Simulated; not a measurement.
# ThS (Fm-3m): a series of runs

Aim: see how the results for ThS move with the level of theory and the settings. Levels: r2SCAN+D3(BJ), r2SCAN+D4. Tasks: relaxation of cell and atoms.

Everything below comes from runs of the program. Logs are shortened: lines on timing, memory, paths and dates and some standing lists are left out, and cuts for length are marked.

### 1 The crystal as given

It takes space group Fm-3m (No. 225, cubic). The conventional cell has a = 5.682 Å, b = 5.682 Å, c = 5.682 Å, α = 90.00°, β = 90.00°, γ = 90.00°. Th (site symmetry m-3m) is surrounded by 6 S at 2.84 Å. Around S (site symmetry m-3m) lie 6 Th at 2.84 Å.

### 2 Relaxation of cell and atoms, r2SCAN+D3(BJ)

input.yaml

```yaml
crystal:
  lattice:
    - [0.0, 2.841, 2.841]
    - [2.841, 0.0, 2.841]
    - [2.841, 2.841, 0.0]
  atoms:
    - { symbol: Th, position: [0.0, 0.0, 0.0] }
    - { symbol: S, position: [0.5, 0.5, 0.5] }
hamiltonian:
  xc: r2scan
  pseudopotentials: { kind: paw }
  dispersion: d3bj
kpoints:
  mp_grid: { grid: [8, 8, 8] }
scf:
  occupations: { method: fermi_dirac, width: 0.05 }
output:
  forces: true
  stress: true
  eigenvalues: true
relax:
  f_tol: 0.01
  max_steps: 40
  cell: { stress_tol: 0.05 }
```

Potentials or basis: built-in PAW.

The run is started by

```bash
dft run input.yaml --threads 2 --pin off --max-ram 5632MiB --backend cpu --events-out ev --progress --plain --runs-dir out
```

The program printed:

```text
Warning: the engine holds no damping parameters fitted to this dispersion correction and functional, so the run takes those fitted to r2scan beside the three-body term, which d3bj leaves out (hamiltonian.dispersion, under Limitations)
Warning: RAYON_NUM_THREADS=2 ignored (pool sized by the plan → 2); use --threads N
Engine: dft, aarch64-unknown-linux-gnu
Pseudopotentials: kind: paw
Pseudopotential: Th, paw, valence charge 12, recommended cutoff 500 eV (meta_gga), Th.paw
Pseudopotential: S, paw, valence charge 6, recommended cutoff 500 eV (meta_gga), S.paw
Functional definition: r2SCAN
  parameter k0 = 0.174
  parameter k1 = 0.065
  parameter a1 = 4.9479
  exchange = r2scan_x(k0 = k0, k1 = k1, a1 = a1)
  correlation = r2scan_c
Crystal: 2 atoms, lattice volume = 45.861 Å³
Basis set: ecut = 500 eV, 1211 PW (Γ), exchange–correlation on 120×120×120 points (64 copies of the dense FFT grid, shifted against one another)
Bands: 13, of which v1, the nominal top of the filled ones, is band 9 counted from 1 (8 counted from 0)
Symmetry: 48 space group operations
Space group: Fm-3m (ITA 225), of the structure as read, at distance tolerance 3.6e-5 Å
k-points: 29 of 512
Non-local potential: Th, projectors of the file, l = 0: 3, l = 1: 2, l = 2: 2, l = 3: 3
Non-local potential: S, projectors of the file, l = 0: 2, l = 1: 2, l = 2: 2
PAW form: soft (Blöchl's): semilocal exchange-correlation on the pseudo side does not see the compensation charge
PAW frozen core: Th, regenerated for the run's functional (the file was generated under x = pbe(κ = 0.804, μ = 0.2195149727645171), c = pbe(β = 0.06672455060314922))
PAW frozen core: S, regenerated for the run's functional (the file was generated under x = pbe(κ = 0.804, μ = 0.2195149727645171), c = pbe(β = 0.06672455060314922))
PAW one-centre angular grid: Th, 974 points (default); XC on 160 Gauss nodes
PAW one-centre angular grid: S, 302 points (default); XC on 160 Gauss nodes
Initial density: superposition of atomic densities (neutral atoms: chi_scale 0, normalization atom), corrected by the library's trained network
Initial wavefunctions: pseudopotential atomic-orbital guess
Functional: x = r2scan, c = r2scan; τ floored in thin density (d = 2e-4 eV/Å³)
SCF iter   1: F=—  HF=-14154.820720 eV  |F-HF|=—  |Δ(HF+E_count)|=         —  Δρ=8.41e-3  dr2=4.66e-2  dr2_τ=1.60e-2  ethr=1.77e-3  ⟨swp⟩=5.2  Hψ=2024  notcnv=0
preconditioner: auto → Kerker (q_TF=auto, 2.335 Å⁻¹)  [metal: Δε(μ)=0.018 eV  Ē_g=12.775 eV  σ=0.050 eV  W_gap=0.09  n_scr=14 (ndim 8)  ℏωp=21.9 eV  f_vac=0.000  D(μ)=2.03/eV (n_scr^D=14)]
SCF iter   2: F=—  HF=-14154.894673 eV  |F-HF|=—  |Δ(HF+E_count)|=   7.40e-2  Δρ=4.63e-3  dr2=1.44e-2  dr2_τ=5.64e-4  ethr=2.59e-4  ⟨swp⟩=2.2  Hψ=965  notcnv=0
SCF iter   3: F=—  HF=-14154.892416 eV  |F-HF|=—  |Δ(HF+E_count)|=   2.26e-3  Δρ=1.01e-3  dr2=2.96e-4  dr2_τ=9.68e-5  ethr=8.02e-5  ⟨swp⟩=2.7  Hψ=720  notcnv=0
SCF iter   4: F=—  HF=-14154.892588 eV  |F-HF|=—  |Δ(HF+E_count)|=   1.72e-4  Δρ=3.77e-4  dr2=4.46e-5  dr2_τ=2.85e-6  ethr=1.64e-6  ⟨swp⟩=2.6  Hψ=611  notcnv=0
SCF iter   5: F=—  HF=-14154.892622 eV  |F-HF|=—  |Δ(HF+E_count)|=   3.42e-5  Δρ=7.93e-5  dr2=3.13e-6  dr2_τ=6.20e-8  ethr=2.48e-7  ⟨swp⟩=2.8  Hψ=647  notcnv=0
SCF iter   6: F=—  HF=-14154.892624 eV  |F-HF|=—  |Δ(HF+E_count)|=   1.83e-6  Δρ=1.67e-5  dr2=1.86e-7  dr2_τ=5.73e-9  ethr=1.74e-8  ⟨swp⟩=2.0  Hψ=530  notcnv=0
SCF iter   7: F=-14154.892624 eV  HF=-14154.892624 eV  |F-HF|=2.12e-9  |Δ(HF+E_count)|=   3.70e-8  Δρ=2.30e-6  dr2=1.90e-9  dr2_τ=1.75e-10  ethr=5.56e-10  ⟨swp⟩=6.0  Hψ=1839  notcnv=0
SCF 1 converged in 7 iterations: F = -14154.892624 eV  dr2 = 1.90e-9
relax step   1: F+E_penalty+E_count = -14154.89262426 eV  Δ(F+E_penalty+E_count) = +0.000e0 eV  max|allowed force component| = 2.235e-29 eV/Å  Δτ_max = 0.0000 Å  P = +1.234 GPa  Ω = 45.861 Å³  (7 SCF iters, dr2 threshold 1.00e-7 eV, accepted)
Crystal: 2 atoms, lattice volume = 47.365 Å³
Basis set: ecut = 500 eV, 1243 PW (Γ), exchange–correlation on 120×120×120 points (64 copies of the dense FFT grid, shifted against one another)
Initial density: handed on by an earlier stage of this run
Initial wavefunctions: those handed on with the density
iter 1 solved again at ethr=2.59e-6 eV; its pass at ethr=3.10e-3 eV (dr2=4.67e-4 eV) is discarded
SCF iter   1: F=—  HF=-14154.864189 eV  |F-HF|=—  |Δ(HF+E_count)|=         —  Δρ=1.11e-3  dr2=4.50e-4  dr2_τ=3.56e-3  ethr=2.59e-6  ⟨swp⟩=2.5  Hψ=3475  notcnv=0
preconditioner: auto → Kerker (q_TF=auto, 2.322 Å⁻¹)  [metal: Δε(μ)=0.045 eV  Ē_g=12.543 eV  σ=0.050 eV  W_gap=0.22  n_scr=14 (ndim 8)  ℏωp=21.6 eV  f_vac=0.000  D(μ)=2.11/eV (n_scr^D=14)]
SCF iter   2: F=—  HF=-14154.884620 eV  |F-HF|=—  |Δ(HF+E_count)|=   2.04e-2  Δρ=6.24e-4  dr2=2.18e-4  dr2_τ=2.14e-5  ethr=2.50e-6  ⟨swp⟩=2.8  Hψ=730  notcnv=0
SCF iter   3: F=—  HF=-14154.884601 eV  |F-HF|=—  |Δ(HF+E_count)|=   1.90e-5  Δρ=4.02e-4  dr2=9.11e-5  dr2_τ=1.53e-6  ethr=1.21e-6  ⟨swp⟩=1.0  Hψ=377  notcnv=0
SCF iter   4: F=—  HF=-14154.884631 eV  |F-HF|=—  |Δ(HF+E_count)|=   3.00e-5  Δρ=8.50e-5  dr2=4.80e-6  dr2_τ=8.61e-8  ethr=5.06e-7  ⟨swp⟩=2.7  Hψ=654  notcnv=0
SCF iter   5: F=-14154.884636 eV  HF=-14154.884636 eV  |F-HF|=3.57e-7  |Δ(HF+E_count)|=   4.88e-6  Δρ=2.02e-5  dr2=1.56e-7  dr2_τ=5.36e-9  ethr=1.11e-9  ⟨swp⟩=4.6  Hψ=2047  notcnv=0
the search or the solves at the SCF's close seem to have found levels that the self-consistency loop had missed (the run counts 1). By its estimate they hold 1.97e-9 electrons. The energies and the density leave them out; if the run goes on with those levels, later outputs use occupations computed again with them
SCF 2 converged in 5 iterations: F = -14154.884636 eV  dr2 = 1.56e-7
relax step   2: F+E_penalty+E_count = -14154.88463607 eV  Δ(F+E_penalty+E_count) = +7.988e-3 eV  max|allowed force component| = 1.880e-30 eV/Å  Δτ_max = 0.0000 Å  P = -2.736 GPa  Ω = 47.365 Å³  energy of the carried Pulay correction = -3.895e-4 eV  (5 SCF iters, dr2 threshold 2.00e-7 eV, rejected (line search))
Crystal: 2 atoms, lattice volume = 46.318 Å³
iter 1 solved again at ethr=1.11e-6 eV; its pass at ethr=3.10e-3 eV (dr2=1.99e-4 eV) is discarded
SCF iter   1: F=—  HF=-14154.884069 eV  |F-HF|=—  |Δ(HF+E_count)|=         —  Δρ=7.42e-4  dr2=1.91e-4  dr2_τ=1.66e-3  ethr=1.11e-6  ⟨swp⟩=3.0  Hψ=3537  notcnv=0
preconditioner: auto → Kerker (q_TF=auto, 2.331 Å⁻¹)  [metal: Δε(μ)=0.046 eV  Ē_g=12.614 eV  σ=0.050 eV  W_gap=0.22  n_scr=14 (ndim 8)  ℏωp=21.8 eV  f_vac=0.000  D(μ)=2.07/eV (n_scr^D=14)]
SCF iter   2: F=—  HF=-14154.894163 eV  |F-HF|=—  |Δ(HF+E_count)|=   1.01e-2  Δρ=4.25e-4  dr2=8.94e-5  dr2_τ=9.25e-6  ethr=1.06e-6  ⟨swp⟩=2.9  Hψ=689  notcnv=0
SCF iter   3: F=—  HF=-14154.894165 eV  |F-HF|=—  |Δ(HF+E_count)|=   1.82e-6  Δρ=2.65e-4  dr2=3.56e-5  dr2_τ=7.02e-7  ethr=4.97e-7  ⟨swp⟩=1.0  Hψ=377  notcnv=0
SCF iter   4: F=—  HF=-14154.894178 eV  |F-HF|=—  |Δ(HF+E_count)|=   1.28e-5  Δρ=5.35e-5  dr2=1.88e-6  dr2_τ=2.91e-8  ethr=1.98e-7  ⟨swp⟩=2.6  Hψ=629  notcnv=0
SCF iter   5: F=—  HF=-14154.894180 eV  |F-HF|=—  |Δ(HF+E_count)|=   1.74e-6  Δρ=1.21e-5  dr2=5.55e-8  dr2_τ=2.72e-9  ethr=1.04e-8  ⟨swp⟩=2.0  Hψ=617  notcnv=0
SCF iter   6: F=—  HF=-14154.894180 eV  |F-HF|=—  |Δ(HF+E_count)|=   1.49e-7  Δρ=4.84e-6  dr2=9.30e-9  dr2_τ=6.12e-10  ethr=3.08e-10  ⟨swp⟩=2.0  Hψ=619  notcnv=0
SCF iter   7: F=—  HF=-14154.894180 eV  |F-HF|=—  |Δ(HF+E_count)|=   2.46e-8  Δρ=1.48e-6  dr2=1.28e-9  dr2_τ=3.71e-11  ethr=5.17e-11  ⟨swp⟩=2.0  Hψ=619  notcnv=0
SCF iter   8: F=—  HF=-14154.894180 eV  |F-HF|=—  |Δ(HF+E_count)|=  5.64e-10  Δρ=5.82e-7  dr2=2.40e-10  dr2_τ=4.96e-12  ethr=7.10e-12  ⟨swp⟩=2.2  Hψ=528  notcnv=0
SCF iter   9: F=—  HF=-14154.894180 eV  |F-HF|=—  |Δ(HF+E_count)|=  1.82e-11  Δρ=2.61e-7  dr2=4.22e-11  dr2_τ=1.04e-12  ethr=1.33e-12  ⟨swp⟩=2.0  Hψ=477  notcnv=0
SCF iter  10: F=-14154.894180 eV  HF=-14154.894180 eV  |F-HF|=1.09e-11  |Δ(HF+E_count)|=  2.00e-11  Δρ=3.46e-8  dr2=5.54e-13  dr2_τ=3.23e-14  ethr=1.00e-12  ⟨swp⟩=6.1  Hψ=1708  notcnv=0
SCF 3 converged in 10 iterations: F = -14154.894180 eV  dr2 = 5.54e-13
relax step   3: F+E_penalty+E_count = -14154.89417993 eV  Δ(F+E_penalty+E_count) = -1.556e-3 eV  max|allowed force component| = 2.334e-30 eV/Å  Δτ_max = 0.0000 Å  P = -0.048 GPa  Ω = 46.318 Å³  energy of the carried Pulay correction = -1.197e-4 eV  (10 SCF iters, accepted)
Initial wavefunctions: pseudopotential atomic-orbital guess (no wavefunctions were taken with the density)
iter 1 solved again at ethr=2.37e-7 eV; its pass at ethr=3.10e-3 eV (dr2=4.26e-5 eV) is discarded
SCF iter   1: F=—  HF=-14154.894286 eV  |F-HF|=—  |Δ(HF+E_count)|=         —  Δρ=1.14e-5  dr2=4.98e-9  dr2_τ=3.24e-8  ethr=2.37e-7  ⟨swp⟩=3.0  Hψ=3240  notcnv=0
eigensolver tolerance schedule: the retry pair's looser diagonalisation over-reported the residual by 8566.73 of it (diagonalisation noise at 1.90 of the residual, at the tolerance the schedule requests for it); recorded, not acted on — ethr = c·dr2/N_el stays at c = 1.0e-1
preconditioner: auto → Kerker (q_TF=auto, 2.331 Å⁻¹)  [metal: Δε(μ)=0.045 eV  Ē_g=12.605 eV  σ=0.050 eV  W_gap=0.22  n_scr=14 (ndim 8)  ℏωp=21.8 eV  f_vac=0.000  D(μ)=2.08/eV (n_scr^D=14)]
SCF iter   2: F=—  HF=-14154.894288 eV  |F-HF|=—  |Δ(HF+E_count)|=   2.07e-6  Δρ=6.00e-6  dr2=1.36e-9  dr2_τ=4.96e-9  ethr=2.77e-11  ⟨swp⟩=3.3  Hψ=864  notcnv=0
SCF iter   3: F=—  HF=-14154.894288 eV  |F-HF|=—  |Δ(HF+E_count)|=   1.34e-8  Δρ=3.07e-7  dr2=4.05e-11  dr2_τ=1.68e-11  ethr=7.55e-12  ⟨swp⟩=2.0  Hψ=646  notcnv=0
SCF iter   4: F=-14154.894288 eV  HF=-14154.894288 eV  |F-HF|=1.46e-11  |Δ(HF+E_count)|=  8.00e-11  Δρ=1.16e-7  dr2=4.80e-12  dr2_τ=1.03e-12  ethr=1.00e-12  ⟨swp⟩=7.6  Hψ=2047  notcnv=0
SCF 4 converged in 4 iterations: F = -14154.894288 eV  dr2 = 4.80e-12
relax step   4: F+E_penalty+E_count = -14154.89428797 eV  Δ(F+E_penalty+E_count) = -1.080e-4 eV  max|allowed force component| = 2.120e-30 eV/Å  Δτ_max = 0.0000 Å  P = -0.047 GPa  Ω = 46.318 Å³  stress off target by 4.73e-2 GPa  SCF on the basis re-selected at this cell (its energy is not comparable with the rows above)  (4 SCF iters)
basis re-selected at this cell: Δ(F+E_penalty+E_count) = -1.080e-4 eV, ΔP = +0.001 GPa vs the last step (what re-selecting the basis moved, of the pressure what is left beyond the Pulay correction that the steps carried, after the strain that the cell walked since its last selection, with what the two solves' SCF thresholds leave and, on support functions, any second-order correction that the steps lacked; it is no measure of the basis error at this ecutwfc). This SCF's stress stands 4.73e-2 GPa from its target on what of the cell is left free (relax.cell.stress_tol is 5.00e-2 GPa) and its largest allowed force component is 2.12e-30 eV/Å (relax.f_tol is 1.00e-2 eV/Å): within both
SCF converged after 4 iterations
Free energy (F): -14154.894288 eV
Harris-Foulkes:  -14154.894288 eV  (|F-HF|=1.46e-11)
Internal energy: -14154.878674 eV  (E = F + TS)
E sigma→0 (E₀):  -14154.886481 eV
Entropy (-TS):   -0.015614 eV (-7.807 meV/atom)
Fermi energy:    15.216336 eV
--- Per-component energies (eV) ---
  E_band       = 12.957086
  E_kinetic    = 337.098952
  E_local      = -386.855784  (includes V_loc(G=0)·N_el)
  E_nonlocal   = 186.065398
  E_hartree    = 101.780368
  E_xc         = -466.249812
  E_vxc        = -292.091701  (∫ρ·V_xc dr)
  E_paw        = -12685.837611  (= ΣΔE_a)
  E_vpaw       = -48.966661  (= ΣTr[D̂ρ^β])
  E_aug_tail   = 0.000001  (compensation charges beyond the density's cutoff)
  E_vtau       = 14.146135  (kinetic-family band-sum trace: ∫τ·v_τ [+ j·A + Jᵃ·Aᵃ] dr)
  E_ewald      = -1240.461713
  E_disp       = -0.456505  (pairwise vdW)
  E_core_change = 0.038032  (= ΣΔE_core)
  E_smearing   = -0.015614  (= −TS)
  E_closure    = 0.000000  (closes the sum)
  Σ components = -14154.894288   (vs F -14154.894288, Δ=0.00e0)
--- Forces (eV/Å), atoms counted from 1 ---
  atom   1  Th    -0.00000000     0.00000000     0.00000000
  atom   2  S      0.00000000    -0.00000000    -0.00000000
  max |Σ_I F_I| component: 3.75e-30 eV/Å
--- Stress (GPa, compression-positive) ---
       -0.047255      -0.000000      -0.000000
       -0.000000      -0.047255      -0.000000
       -0.000000      -0.000000      -0.047255
  P = ⅓ Tr σ = -0.0473 GPa (-0.473 kbar)
--- Band table (eV; the first three rows and the last of 29) ---
  k-point 0: bands = ["-25.9288", "-3.2716", "-3.2716", "-3.2716", "-0.5593", "10.6509", "10.6509", "10.6509", "14.6950", "14.6950", "14.6950", "15.9495", "15.9495"]
  k-point 1: bands = ["-25.9188", "-3.6635", "-3.2834", "-3.2834", "-0.0999", "10.0879", "10.3331", "10.3331", "14.4676", "14.9275", "14.9275", "16.3645", "16.3645"]
  k-point 2: bands = ["-25.8946", "-4.3416", "-3.3118", "-3.3118", "0.7541", "9.0159", "9.7230", "9.7230", "14.5328", "15.5275", "15.5275", "17.0072", "17.0072"]
  k-point 28: bands = ["-25.8385", "-4.0263", "-4.0137", "-4.0137", "0.5154", "9.0131", "10.6677", "10.6677", "14.7851", "14.7851", "17.1627", "17.1627", "17.2398"]
--- Relaxed structure (3 steps of the walk, 2 accepted, 1 SCFs on fresh bases) ---
  F+E_penalty+E_count = -14154.89428797 eV   max|allowed force component| = 2.120e-30 eV/Å   (the final SCF, on the basis selected at the relaxed cell)
  cell:  # Å, volume = 46.3181 Å³
    - [-3.057223219737354e-34, 2.8504072808028464, 2.8504072808028464]
    - [2.8504072808028464, -1.4649194594574825e-34, 2.8504072808028464]
    - [2.8504072808028464, 2.8504072808028464, -4.4584505287836393e-35]
  atoms:
    - { symbol: Th, position: [-1.260398442192016e-47, 1.2764544733027422e-47, 1.420958753299279e-47] }
    - { symbol: S, position: [0.5, 0.5, 0.5] }
```

Run time: 7.5 s. Hardware: 2 threads of Arm Neoverse V1, shared host; peak memory 0.45 GiB.

What came out:

| Quantity | Value |
| --- | --- |
| Free energy | -14154.8943 eV |
| Relaxed volume | 23.16 Å³/atom |
| Relaxed cell | a = 4.031 Å, b = 4.031 Å, c = 4.031 Å, α = 60.00°, β = 60.00°, γ = 60.00° |
| Space group after relaxing (to 0.05 Å) | Fm-3m (No. 225) |
| Energy gained by relaxing | 0.8 meV/atom |
| Ionic steps | 3 |
| Pressure after relaxing | 0.0 GPa |
| Band gap on the k mesh | none (metal or under the smearing width) |

Step by step:
| step | energy change (eV) | largest force (eV/Å) | volume (Å³) |
| --- | --- | --- | --- |
| 1 | 0.0000 | 0.0000 | 45.86 |
| 2 | -0.0016 | 0.0000 | 46.32 |
| 3 | -0.0017 | 0.0000 | 46.32 |

Final structure:
```xyz
2
Lattice="0.0000 2.8504 2.8504 2.8504 0.0000 2.8504 2.8504 2.8504 0.0000" Properties=species:S:1:pos:R:3 pbc="T T T"
Th    0.0000    0.0000    0.0000
S     2.8504    2.8504    2.8504
```

Caveat: the magnetic or orbital state may not be the lowest; the plane-wave basis is chosen anew once the cell has moved, so the energies of steps on either side of that aren't comparable; spin-orbit coupling is left out, which moves the levels of the heavy elements; pairwise dispersion overbinds metals, which lowers pressure and volume; the PAW data sets come from PBE, with cores solved anew for the run's functional, which leaves a small shift of forces and pressure; the dispersion damping was fitted for another functional or another form of the correction.

[end of part 1 of 2]
